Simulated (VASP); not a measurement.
A run of VASP 6.6.1:

INCAR

```
ALGO = Fast
EDIFF = 1E-7
EDIFFG = -0.005
ENCUT = 580
GGA = PE
IBRION = 2
ISIF = 3
ISMEAR = -1
ISPIN = 2
LASPH = True
LCHARG = False
LMAXMIX = 4
LORBIT = 11
LREAL = False
LWAVE = False
MAGMOM = 1 1 1 1 0 0
NELM = 100
NSW = 40
PREC = Accurate
SIGMA = 0.05
```

File KPOINTS:

```
k-points
0
Gamma
  7 7 7
```

POSCAR

```
CaNi2
1.0
    0.0000000000      3.5626648874      3.5626648874
    3.5626648874      0.0000000000      3.5626648874
    3.5626648874      3.5626648874      0.0000000000
Ni Ca
4 2
Direct
    0.1250000000      0.1250000000      0.6250000000
    0.1250000000      0.6250000000      0.1250000000
    0.6250000000      0.1250000000      0.1250000000
    0.1250000000      0.1250000000      0.1250000000
    0.7500000000      0.7500000000      0.7500000000
    0.5000000000      0.5000000000      0.5000000000
```

Potentials or basis: VASP PAW PBE potentials, release 54 (Ni, Ca_pv).

Run with:

```console
$ cat potpaw_PBE.54/Ni/POTCAR potpaw_PBE.54/Ca_pv/POTCAR > POTCAR
$ mpirun -np 1 vasp_std > vasp.out
```

Hardware: 1 thread of Intel(R) Xeon(R) Platinum 8488C (Sapphire Rapids) (shared host).

Question: How long does it take, and how much memory?

Answer: Wall time 16 min on 1 thread of Intel(R) Xeon(R) Platinum 8488C (Sapphire Rapids), on a shared host, peak memory 0.37 GiB. Counts: scf iterations 68, k points 20, ion steps 3.
